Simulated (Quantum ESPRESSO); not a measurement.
Crystal: TaF3.

```
Ta F
1.0
     3.90120    0.00000    0.00000
     0.00000    3.90120    0.00000
     0.00000    0.00000    3.90120
Ta F
1 3
Direct
  0.00000 0.00000 0.00000
  0.00000 0.00000 0.50000
  0.00000 0.50000 0.00000
  0.50000 0.00000 0.00000
```

Base run:

```yaml
Program: Quantum ESPRESSO 7.5
Functional: PBEsol
Potentials_or_basis: PseudoDojo 0.4.1 SR PBE standard
Cutoff: 1143 eV
Density_cutoff: 4572 eV
k_mesh: 7 × 7 × 7
Occupations: fermi-dirac, width 0.05 eV
Spin: no spin polarisation
```

Its results: band gap on the k mesh none (metal or under the smearing width); pressure 20.1 GPa.

Q: The run is repeated on the same cell with these changes: functional from PBEsol to PBE. What comes out?

A: Band gap on the k mesh none (metal or under the smearing width); pressure 24.7 GPa.

PBE binds less tightly than PBEsol, so the same cell stands under more pressure.

Caveats: the potentials were made for another functional, which shifts forces and pressure (some runs).

Not every run made on this cell is shown here.

Wall times with 4 atoms in the input: PBEsol band structure, 70 s on 2 MPI ranks; PBE band structure, 2.3 min on one thread. They ran on Arm Neoverse V2. This isn't a like-for-like benchmark. The hosts were shared with other jobs, which can slow a run.
